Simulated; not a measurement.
## Ga2S3 at a changed volume: Field gradients at the nuclei

The cell is a COD entry, relaxed with PBE at fixed cell and then changed (volume scaled by 0.94, ions relaxed).

Space group Cc (No. 9); a = 10.8803, b = 6.2645, c = 6.8777 Å, β = 121.17°.

| site | Wyckoff | site symmetry | x | y | z |
| --- | --- | --- | --- | --- | --- |
| Ga1 | 4a | 1 | 0.5408 | 0.9029 | 0.1210 |
| Ga3 | 4a | 1 | 0.1996 | 0.9293 | 0.1156 |
| S5 | 4a | 1 | 0.4869 | 0.5778 | 0.9800 |
| S7 | 4a | 1 | 0.3395 | 0.8917 | 0.5067 |
| S9 | 4a | 1 | 0.6825 | 0.0759 | 0.0095 |

One atom of each set is listed; the run and its k-mesh use a cell of 10 atoms with edges of 6.28, 6.28, 6.88 Å.

All values are calculated (DFT, PBE, plane waves and PAW, scalar-relativistic, 420 eV cutoff, Γ-centred 8×8×7 k-points, Fermi–Dirac smearing 0.02 eV), not measured.

Conventions: |V_zz| ≥ |V_yy| ≥ |V_xx|, η = (V_xx − V_yy)/V_zz, C_Q = eQV_zz/h. ν_Q = 3|C_Q|/[2I(2I − 1)].

71Ga: I = 3/2, Q = 107.0 mb; S-33: I = 3/2, Q = -69.40 mb. Q values from Pyykkö, Mol. Phys. 116, 1328 (2018).

```json
{"site": "Ga1", "atoms": "2", "first shell": "4 S at 2.20–2.32 Å", "C_Q (MHz)": "-13.9", "η": "0.27", "ν_Q (MHz)": "6.95"}
{"site": "Ga3", "atoms": "2", "first shell": "4 S at 2.20–2.32 Å", "C_Q (MHz)": "-14.5", "η": "0.19", "ν_Q (MHz)": "7.26"}
{"site": "S5", "atoms": "2", "first shell": "2 Ga at 2.20 Å, angle 103°", "C_Q (MHz)": "25.8", "η": "0.45", "ν_Q (MHz)": "12.9"}
{"site": "S7", "atoms": "2", "first shell": "3 Ga at 2.30–2.32 Å", "C_Q (MHz)": "14.1", "η": "0.12", "ν_Q (MHz)": "7.07"}
{"site": "S9", "atoms": "2", "first shell": "3 Ga at 2.30–2.32 Å", "C_Q (MHz)": "14.1", "η": "0.04", "ν_Q (MHz)": "7.04"}
```

At Ga1 and Ga3 V_zz points along its shortest bond, to S (within 4°) in each case. At S7 and S9 V_zz stands upright on the plane through its three neighbours (within 2°) in each case. At S5 V_zz stands upright on the plane of its two bonds (within 1°).

At this changed cell the PBE pressure is 6 GPa.

Time and hardware: the run behind this (10 atoms in its input) needed 97 s on 4 threads of Intel Xeon Platinum 8488C (Sapphire Rapids), with a peak memory of 1.5 GiB. Command: `dft run input.yaml --threads 4 --pin off --max-ram 8192MiB --backend cpu --events-out ev --progress --plain --runs-dir out`. The host was shared with other jobs. The program was a development build.
